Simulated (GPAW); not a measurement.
KNbO3: equation of state with PBE

KNbO3:

```xyz
5
Lattice="3.9960 0.0000 0.0000 0.0000 3.9960 0.0000 0.0000 0.0000 4.0630" Properties=species:S:1:pos:R:3 pbc="T T T"
Nb    1.9980    1.9980    2.0315
K     0.0000    0.0000    0.0731
O     0.0000    1.9980    2.1940
O     1.9980    0.0000    2.1940
O     1.9980    1.9980    0.1788
```

Measurements of this composition are mostly on another form, of space group No. 38.

```yaml
Program: GPAW 26.7.0
Task: equation of state
Functional: PBE
Potentials_or_basis: GPAW PAW data sets (gpaw-data 1.2.1)
Cutoff: 800 eV
Basis: pw
k_mesh: 7 × 7 × 7
Occupations: fermi-dirac, width 0.05 eV
Spin: no spin polarisation
Maxiter: 150
Eos_scales: "[0.94, 0.96, 0.98, 1.0, 1.02, 1.04, 1.06]"
```

| Item | Value |
| --- | --- |
| Equilibrium volume | 13.14 Å³/atom |
| Bulk modulus at fixed shape and positions | 170 GPa |
| Pressure derivative of the bulk modulus | 4.4 |

Energy against volume, from the lowest point:
```tsv
volume (Å³/atom)	energy (meV/atom)
12.197	40.23
12.457	20.09
12.716	7.15
12.976	0.67
13.235	0.00
13.495	4.54
13.754	13.78
```

Wall time 9.1 min on 1 thread of Intel(R) Xeon(R) Platinum 8488C (Sapphire Rapids), with other jobs on the host, peak memory 0.64 GiB.

Caveat: the cell was scaled at fixed shape and fractional positions, which overstates the stiffness of a crystal with free parameters, most of all of layers and chains.
